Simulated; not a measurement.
# LiVO2 (R-3m): zero-pressure volume and bulk modulus with revPBE + D3(BJ)

The task here is to estimate one member of a computed series from the others.

Program: an electronic-structure code. Level of theory: DFT revPBE + D3(BJ) with U = 3.2 eV on V 3d, scalar-relativistic, plane waves, PAW. These are calculated values, not measurements.

2 further runs of the same task are left out: 2 set aside as unsound or not needed. Runs told in other sessions of the task aren't counted.

### The starting structure

Symmetry: R-3m, No. 166, trigonal system. Conventional cell: a = 2.909 Å, b = 2.909 Å, c = 14.053 Å, α = 90.00°, β = 90.00°, γ = 120.00°. Around Li (site symmetry -3m) lie 6 O at 2.08 Å. V (site symmetry -3m) has 6 O at 2.02 Å in its first shell of neighbours. Around O (site symmetry 3m) lie 3 V at 2.02 Å and 3 Li at 2.08 Å.

Coordinates:

```cif
data_structure
_symmetry_space_group_name_H-M 'P 1'
_symmetry_Int_Tables_number 1
_cell_length_a 4.9763
_cell_length_b 4.9763
_cell_length_c 4.9763
_cell_angle_alpha 33.991
_cell_angle_beta 33.991
_cell_angle_gamma 33.991
_cell_volume 34.33
loop_
_atom_site_label
_atom_site_type_symbol
_atom_site_fract_x
_atom_site_fract_y
_atom_site_fract_z
_atom_site_occupancy
Li1 Li 0.00000 0.00000 0.00000 1
V1 V 0.50000 0.50000 0.50000 1
O1 O 0.24624 0.24624 0.24624 1
O2 O 0.75376 0.75376 0.75376 1
```

An earlier run on this cell at PBE+U (U_eff = 3.2 eV on V 3d) gave 12.58 GPa at 8.583 Å³/atom (10×10×10 mesh), gap on the mesh 1.88 eV, spin moments in the atoms' spheres V 1.54 μB. The cell is compressed at this level.

The first run:

The input, input.yaml:

```yaml
crystal:
  lattice:
    - [1.4545589496, 0.8397900011, 4.6843394345]
    - [-1.4545589496, 0.8397900011, 4.6843394345]
    - [0.0, -1.6795800022, 4.6843394345]
  atoms:
    - { symbol: Li, position: [0.0, 0.0, 0.0] }
    - { symbol: V, position: [0.5, 0.5, 0.5], spin: 1.69 }
    - { symbol: O, position: [0.2462385345, 0.2462385345, 0.2462385345] }
    - { symbol: O, position: [0.7537614655, 0.7537614655, 0.7537614655] }
basis:
  ecutwfc: 420
  ecutrho_ratio: 4
kpoints:
  mp_grid: { grid: [10, 10, 10] }
hamiltonian:
  xc: revpbe
  dispersion: d3bj
  hubbard: { sites: [{ species: V, l: d, u_eff: 3.25 }] }
scf:
  occupations: { method: gaussian, width: 0.05 }
  lower_state_search: "off"
output:
  forces: true
  stress: true
  eigenvalues: true
  populations: true
magnetization:
  spin_polarized: true
relax:
  f_tol: 0.02
  max_steps: 40
  cell: { stress_tol: 0.2, fix: [volume] }
checkpoint:
  read: start.run
  write: ck
  compress: false
  write_wavefunctions: false
  write_every: 100000
```

start.run holds the state of a PBE+U run on this cell.

Run with:

```
$ dft run input.yaml --threads 4 --pin off --max-ram 8192MiB --backend cpu --events-out ev --progress --plain --runs-dir out
```

Steps of the session up to this table: At the given cell; Stepping to 8.873 Å³/atom; Stepping to 8.898 Å³/atom; Volume × 0.98 of the new zero; Volume × 1.02 of the new zero; Volume × 0.96 of the new zero; Volume × 1.04 of the new zero.

One of the session's tables, all rows but one given; the rest of the session is left out.

It belongs to the step «Energy and pressure against volume». 

| volume (Å³/atom) | energy (meV/atom) | pressure (GPa) |
| --- | --- | --- |
| 8.542 | 6.19 | 5.81 |
| 8.720 | 1.49 | 2.75 |
| 8.898 | 0.00 | -0.04 |
| 9.076 | ? | ? |
| 9.254 | 5.37 | -4.67 |

**Question.** Estimate the row for volume (Å³/atom) = 9.076.

Worked estimate for «energy (meV/atom)». A straight line through the neighbours (8.898, 0.00) and (9.254, 5.37) gives 0.00 + (5.37 − 0.00) × (9.076 − 8.898) / (9.254 − 8.898) = 2.69; a parabola fitted to 3 rows on both sides gives 1.29.

**Answer.** energy (meV/atom): 1.37; pressure (GPa): -2.47. In «energy (meV/atom)» the line misses by +1.32 and the parabola by -0.08.

Cost: 8 of the runs behind this (inputs of 4 atoms) took 11 to 20 s of wall time each (median 16 s), on 4 threads of Arm Neoverse V1. For example: PBE+U fixed-volume relaxation, 20 s. The hosts were shared, so the times are rough. The program was a development build.
